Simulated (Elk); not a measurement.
An Elk run on In with settings drawn from a wide range, so not all are converged; totals and levels move with the basis, and no second program has checked them. The calculation used DFT, Wu-Cohen GGA, all-electron APW+lo, Dirac cores, scalar-relativistic bands (Elk 11.2.3 with local patches). Elk's input is in atomic units.

Command: `OMP_NUM_THREADS=1 elk` The run took 27 s on 1 thread of Arm Neoverse V1, on a shared host, peak memory 0.05 GiB.

```
tasks
  0
  110
  115
  10
  21

xctype
  26

rgkmax
  7.5

gmaxvr
  12

lmaxapw
  8

lmaxo
  8

lmaxi
  2

nrmtscf
  2.5

nempty
  4

epspot
  1e-07

epsengy
  1e-05

maxscl
  60

swidth
  0.0005

stype
  3

lradstp
  2

mixtype
  1

hmaxvr
  6

tforce
  .true.

lorbcnd
  .true.

sppath
  './'

avec
  -3.15924982347 3.15924982347 4.28272980292
  3.15924982347 -3.15924982347 4.28272980292
  3.15924982347 3.15924982347 -4.28272980292

atoms
  1
  'In.in'
  1
  0.000000000000 0.000000000000 0.000000000000   0.000 0.000 0.000

ngridk
  7 7 7

wplot
  120 100 1
  -0.55 0.3

plot1d
  9 30
  0.0000000000 0.0000000000 0.0000000000
  -0.0000000000 0.0000000000 0.5000000000
  0.2500000000 0.2500000000 0.2500000000
  -0.0000000000 0.5000000000 0.0000000000
  0.0000000000 0.0000000000 0.0000000000
  0.5000000000 0.5000000000 -0.5000000000
  0.3860399918 0.6139600082 -0.3860399918
  -0.3860399918 0.3860399918 0.3860399918
  0.0000000000 0.0000000000 0.0000000000
```

Muffin-tin radii in the species files: In 2.60 bohr.

The cell is the one relaxed in the Materials Project (mp-85), not relaxed further here; entries there can be hypothetical. The listed cell was then made from it by scaling, straining or moving an atom.

Spin–orbit coupling is left out, though it moves levels of the heavy atoms by tenths of an eV or more.

Problem. What does the run give?

Solution. It converged; total energy -5882.5371 Ha, charge error 0.0001 e; sphere charges In 47.32 e; gap none; In core levels 1s 27729.3, 2s 4147.2, 2p1/2 3868.0, 2p3/2 3657.1, 3s 783.4, 3p1/2 670.6, 3p3/2 632.5, 3d3/2 432.8, 3d5/2 425.0, 4s 115.2 eV below the Fermi level; 22 SCF iterations.
